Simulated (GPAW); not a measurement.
Runs of GPAW 26.7.0 on Ti. The structure is cubic, space group Im-3m (No. 229). Conventional cell: a = 3.282 Å, b = 3.282 Å, c = 3.282 Å, α = 90.00°, β = 90.00°, γ = 90.00°. Around Ti (site symmetry m-3m) lie 8 Ti at 2.84 Å. This isn't the form of Ti at room conditions, which is hcp.

```tsv
task	level	potentials or basis	cell	smearing	eigensolver	optimizer	fmax	max steps	target pressure	gap on the mesh (eV)	pressure (GPa)
single point	PBE	GPAW PAW data sets (gpaw-data 1.2.1), pw	as given	gaussian 0.05 eV	-	-	-	-	-	none	-3.3
single point	PBE	GPAW PAW data sets (gpaw-data 1.2.1), pw	as given	gaussian 0.028 eV	-	-	-	-	-	none	-3.4
single point	PBE	GPAW PAW data sets (gpaw-data 1.2.1), pw	as given	gaussian 0.027 eV	-	-	-	-	-	none	-3.4
single point	LDA	the program's PAW data sets (release 1.2.1) made for this functional, pw	as given	gaussian 0.05 eV	-	-	-	-	-	none	(a)
relaxation of cell and atoms	BLYP+D4	PAW data sets generated in the run's folder for this functional, pw	relaxed to -1 GPa	fermi-dirac 0.05 eV	davidson	FIRE	0.02 eV/Å	60	-1 GPa	none	-1.1
```

Alike in all rows: no spin polarisation; k mesh 11 × 11 × 11; cutoff (eV) 600.

**Question.** Estimate the missing entries.

**Answer.** (a) -11.7.

Caveats: the real-space grid changes only in steps as the cell moves (some runs); pairwise dispersion overbinds metals, which lowers pressure and volume (some runs).

A gap of «none» marks a metal or a gap under the smearing width.

Wall time of the runs: LDA single point, 8.5 s; PBE single point (3 runs), 9.4 to 10 s each; BLYP+D4 cell relaxation, 49 s. They ran on one thread of AMD EPYC 7R13 (Zen 3). Each time covers all that its run computed. The hosts were shared, so the times are rough.
